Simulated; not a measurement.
Computed with an electronic-structure code, DFT PBE, scalar-relativistic, plane waves, PAW. Settings: cutoff 420 eV, Γ-centred meshes spaced at most about 0.3 Å⁻¹, and about 0.25 Å⁻¹ or finer for metals (2π included), Gaussian smearing. Spin is collinear.

Each guess is relaxed in cell and atoms at zero pressure, on a coarse mesh first where it starts far from rest and then on a converged one. The steps can't lower the symmetry of the start, but it can rise. Energies are static (0 K, no zero-point motion).

Two unrelaxed guesses for RuF3:

Guess 1. (collinear spin from parallel moments)

```xyz
4
Lattice="-2.4467 2.4467 2.4467 2.4467 -2.4467 2.4467 2.4467 2.4467 -2.4467" Properties=species:S:1:pos:R:3 pbc="T T T"
Ru    0.0000    0.0000    0.0000
F     2.4467    0.0000    0.0000
F     0.0000    2.4467    0.0000
F     0.0000    0.0000    2.4467
```

Guess 2. (collinear spin from parallel moments)

```xyz
4
Lattice="4.2504 0.0000 0.0000 -2.1252 3.6810 0.0000 0.0000 0.0000 3.4172" Properties=species:S:1:pos:R:3 pbc="T T T"
Ru    0.0000    2.4540    1.7086
F    -1.3486    3.2326    0.0000
F     0.0000    0.8968    0.0000
F     1.3486    3.2326    0.0000
```

Question: Do they relax into the same structure? If not, which is lower?

Answer: No. Guess 2 ends lower, by 0.55 eV/atom. Guess 1: Im-3m at 14.6 Å³/atom → Im-3m at 11.1 Å³/atom; Guess 2: P-6m2 at 13.4 Å³/atom → P-6m2 at 22.4 Å³/atom. Counting F atoms around Ru (those within 1.25 times the shortest such distance or 1.15 times the sum of covalent radii), the end of guess 1 and the end of guess 2 both have Ru 6. End of guess 1. Conventional cell: a = 4.464 Å. Ru is surrounded by 6 F at 2.23 Å; F has 2 Ru at 2.23 Å and 4 F at 2.23 Å. End of guess 2. Conventional cell: a = 5.852 Å, c = 3.018 Å. Around Ru lie 6 F at 2.05 Å; F is surrounded by 2 Ru at 2.05 Å and 2 F at 2.41 Å.

Ends held by symmetry can be saddle points. Neither end is the lowest form computed: that has the AlF3 type, space group R-3c (No. 167), is reached from a cell as deposited in COD and lies 0.44 eV/atom below the better end. Weakly bound directions are ill-defined at this level, which has no dispersion term (P-6m2), and this can change margins and order among such cells. The magnetic state reached may not be the lowest. Some candidate types were left out of the draw beforehand, so a known form may be missing.
